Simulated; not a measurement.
## Ti3AlC2: strain energy, fitted

Ti3AlC2, P6_3/mmc, a = 3.050 Å, c = 18.503 Å. The structure is a COD entry; whether it is the stable form wasn't checked. The program: PBEsol, PAW, 420 eV, Γ-centred 12×12×2 mesh on 12 atoms, Gaussian smearing 0.10 eV; no spin polarisation. Series: uniaxial strain along a, with b, c and atoms relaxed; x is the strain in per cent. y is the free energy over the unstrained cell, V0 = 12.426 Å³/atom.

```
x (%) y (meV/atom)
 -2.0             ?
 -1.0          1.35
  0.0          0.00
  1.0          1.29
  2.0          5.09
```

Problem. Fit y = c2 x² + c3 x³ to the other rows, turn c2 into a modulus, and predict the missing energy.

Solution. Least squares on the rows shown. y = 1.322 x² − 0.02512 x³. In eV per unit strain² c2 is 13.22; this is Young's modulus along the axis (E = ½ Y V0 ε²): 2 × 13.22 × 160.2 / (12.426) = 341 GPa. At x = -2.0 the fit asked for gives 5.49 meV/atom. The run gave 5.50 meV/atom, so the fit is 0.01 meV/atom too low, a small miss on the scale of the series. The form still works here, 33 % of the fitted range beyond its end.

Cost: 5 runs of about 20 core-minutes in all, on Arm Neoverse V2 (shared hosts).